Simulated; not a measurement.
Band structure of CaO

```xyz
2
Lattice="0.0000 2.4490 2.4490 2.4490 0.0000 2.4490 2.4490 2.4490 0.0000" Properties=species:S:1:pos:R:3 pbc="T T T"
Ca    0.0000    0.0000    0.0000
O     2.4490    2.4490    2.4490
```

Atoms are numbered in the order listed.

The cell comes from COD entry 9006719, which wasn't checked; take it as a given geometry. It was measured hot, at 1427 K.

Computed with an electronic-structure code, DFT, r2SCAN, all-electron LAPW, scalar-relativistic.

Numerical set-up: a Γ-centred 11×11×11 k mesh, Fermi–Dirac smearing of 0.02 eV, basis error target 0.5 meV/atom, no spin polarisation.

Points in fractions of the reciprocal vectors of this cell: Γ (0, 0, 0), X (0.5, 0, 0.5), U (0.625, 0.25, 0.625), K (0.375, 0.375, 0.75), L (0.5, 0.5, 0.5), W (0.5, 0.25, 0.75). The path joins them by straight lines in the order Γ–X–U–K–Γ–L–W–X; legs that retrace an earlier one aren't tabulated. Energies are in eV from the top of the valence band.

Q: Metal or insulator at this level of theory?

A: An insulator or semiconductor: gap 4.20 eV, indirect from Γ to X (0.5, 0, 0.5).

Q: Tabulate bands 9 to 14, counted from the lowest band of the run, along the path.

A: 
```tsv
k (1/Å)	point	band 9	band 10	band 11	band 12	band 13	band 14
0.00	Γ	-16.36	0.00	0.00	0.00	4.97	6.70
0.26		-16.21	-0.54	-0.08	-0.08	5.49	6.36
0.51		-15.97	-1.34	-0.23	-0.23	5.62	6.43
0.77		-15.91	-1.65	-0.34	-0.34	4.88	7.37
1.03		-16.05	-1.48	-0.38	-0.38	4.38	8.12
1.28	X	-16.15	-1.32	-0.39	-0.39	4.20	8.35
1.37		-16.13	-1.32	-0.44	-0.41	4.27	8.39
1.46		-16.08	-1.30	-0.58	-0.46	4.47	8.48
1.55		-16.01	-1.28	-0.78	-0.54	4.77	8.61
1.65		-15.93	-1.25	-1.02	-0.63	5.16	8.72
1.74	U	-15.83	-1.26	-1.21	-0.73	5.61	8.35
1.89		-15.79	-1.39	-1.15	-0.82	5.97	7.91
2.05		-15.75	-1.47	-1.07	-0.92	6.53	7.21
2.21		-15.75	-1.47	-1.07	-0.92	6.53	7.21
2.36		-15.79	-1.39	-1.15	-0.82	5.97	7.91
2.52	K	-15.83	-1.26	-1.21	-0.73	5.61	8.35
2.79		-15.62	-1.83	-1.00	-0.97	7.04	7.39
3.07		-15.61	-1.89	-0.96	-0.70	6.73	7.63
3.34		-15.84	-1.37	-0.65	-0.36	6.47	6.81
3.61		-16.19	-0.50	-0.22	-0.09	5.59	6.57
3.88	Γ	-16.36	0.00	0.00	0.00	4.97	6.70
4.10		-16.24	-0.33	-0.12	-0.12	5.41	6.66
4.33		-15.95	-1.05	-0.42	-0.42	6.42	6.70
4.55		-15.64	-1.78	-0.75	-0.75	6.83	7.64
4.77		-15.42	-2.29	-0.99	-0.99	7.20	8.48
4.99	L	-15.34	-2.47	-1.08	-1.08	7.42	8.71
5.17		-15.38	-2.37	-1.08	-1.05	7.39	8.04
5.36		-15.50	-2.11	-1.07	-1.00	7.25	7.45
5.54		-15.65	-1.75	-1.06	-0.95	7.03	7.05
5.72		-15.77	-1.40	-1.05	-0.96	6.82	6.82
5.90	W	-15.82	-1.19	-1.04	-1.04	6.74	6.74
6.03		-15.85	-1.16	-1.12	-0.90	5.98	7.53
6.16		-15.93	-1.23	-0.93	-0.73	5.29	8.30
6.29		-16.03	-1.29	-0.68	-0.57	4.72	8.54
6.41		-16.11	-1.31	-0.47	-0.44	4.34	8.41
6.54	X	-16.15	-1.32	-0.39	-0.39	4.20	8.35
```

Timing: the run behind this (2 atoms in its input) needed 8.5 s of wall time on one thread (processor not recorded). The program was a development build.
